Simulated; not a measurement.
Crystal: Li2H2Pt.

```
CELL_PARAMETERS angstrom
-1.51059 1.61422 5.01210
1.51059 -1.61422 5.01210
1.51059 1.61422 -5.01210
ATOMIC_POSITIONS crystal
Pt 0.00000 0.00000 0.00000
Li 0.36168 0.36168 0.00000
Li 0.63832 0.63832 0.00000
H 0.16473 0.16473 0.00000
H 0.83527 0.83527 0.00000
```

The cell comes from a database or a generator and needn't be the stable form of this composition.

* Program: an electronic-structure code
* Task: single point
* Functional: PBE
* Potentials or basis: built-in PAW
* Cutoff: 420 eV (not typed: the program's choice for these potentials)
* k mesh: 12 × 12 × 12
* Occupations: fermi-dirac, width 0.05 eV
* Spin: no spin polarisation

On this cell: pressure 2.0 GPa; largest force 0.134 eV/Å; band gap on the k mesh none (metal or under the smearing width).

The same run follows on a disturbed copy (atoms moved at random, drawn with an rms of 0.05 Å):

```
CELL_PARAMETERS angstrom
-1.51059 1.61422 5.01210
1.51059 -1.61422 5.01210
1.51059 1.61422 -5.01210
ATOMIC_POSITIONS crystal
Pt 0.00303 0.00501 0.01149
Li 0.35438 0.34926 0.99207
Li 0.63492 0.63673 0.99723
H 0.16191 0.16493 0.99823
H 0.83624 0.83923 0.00254
```

What changes?

The energy (extrapolated to zero smearing) moves by +2.4 meV/atom; pressure 2.1 GPa; largest force 0.522 eV/Å; band gap on the k mesh none (metal or under the smearing width).

Forces in eV/Å, atoms in the order of the input:
```
Pt  -0.149 -0.152  0.380
Li   0.075  0.040  0.090
Li   0.037  0.052  0.031
H    0.023  0.034  0.020
H    0.013  0.027 -0.521
```

Stress tensor (GPa, compression positive):
```
 1.21  0.03 -0.07
 0.03  1.47  0.06
-0.07  0.06  3.53
```

Cost: of two timed runs behind this (PBE single point; inputs of 5 atoms), the shorter needed 5.8 s of wall time and the longer 49 s, on 2 threads of Arm Neoverse V1. Launch command: `dft run input.yaml --threads 2 --pin off --max-ram 5120MiB --backend cpu --events-out ev --progress --plain --runs-dir out`. The hosts were shared with other jobs. The program was a development build.
